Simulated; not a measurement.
The system is SnAu (Yuanjiangite).

```
Au Sn
1.0
     4.31400    0.00000    0.00000
    -2.15700    3.73603    0.00000
     0.00000    0.00000    5.51200
Au Sn
2 2
Direct
  0.00000 0.00000 0.50000
  0.00000 0.00000 0.00000
  0.66667 0.33333 0.75000
  0.33333 0.66667 0.25000
```

Base run:

| Quantity | Value |
| --- | --- |
| Program | unnamed code |
| Functional | r2SCAN |
| Potentials or basis | built-in PAW |
| Cutoff | 500 eV (not typed: the program's choice for these potentials) |
| k mesh | 7 × 7 × 5 |
| Occupations | fermi-dirac, width 0.05 eV |
| Spin | no spin polarisation |

Its results: band gap on the k mesh none (metal or under the smearing width); pressure 3.3 GPa.

Problem. After a change of settings the same cell gave: band gap on the k mesh none (metal or under the smearing width); pressure 13.7 GPa. Which change was it?
A. functional from r2SCAN to revPBE; cutoff from 500 eV (not typed: the program's choice for these potentials) to 420 eV (not typed: the program's choice for these potentials)
B. functional from r2SCAN to BLYP; cutoff from 500 eV (not typed: the program's choice for these potentials) to 420 eV (not typed: the program's choice for these potentials)
C. functional from r2SCAN to RPBE; cutoff from 500 eV (not typed: the program's choice for these potentials) to 420 eV (not typed: the program's choice for these potentials)

Solution. B.

Caveats: spin-orbit coupling is left out, which moves the levels of the heavy elements; the PAW data sets come from PBE, with cores solved anew for the run's functional, which leaves a small shift of forces and pressure.

Runs at the PBE level aren't shown here.

Wall time of the runs with 4 atoms in the input: RPBE band structure, 2.8 s; BLYP band structure, 3 s; revPBE band structure, 4.3 s; r2SCAN band structure, 6.2 s. They ran on 2 threads of AMD EPYC 9R45 (Zen 5). Launch command: `dft run input.yaml --threads 2 --pin off --max-ram 5632MiB --backend cpu --events-out ev --progress --plain --runs-dir out`. The times give a sense of scale, and aren't a controlled comparison. The hosts were shared, so the times are rough. The program was a development build.
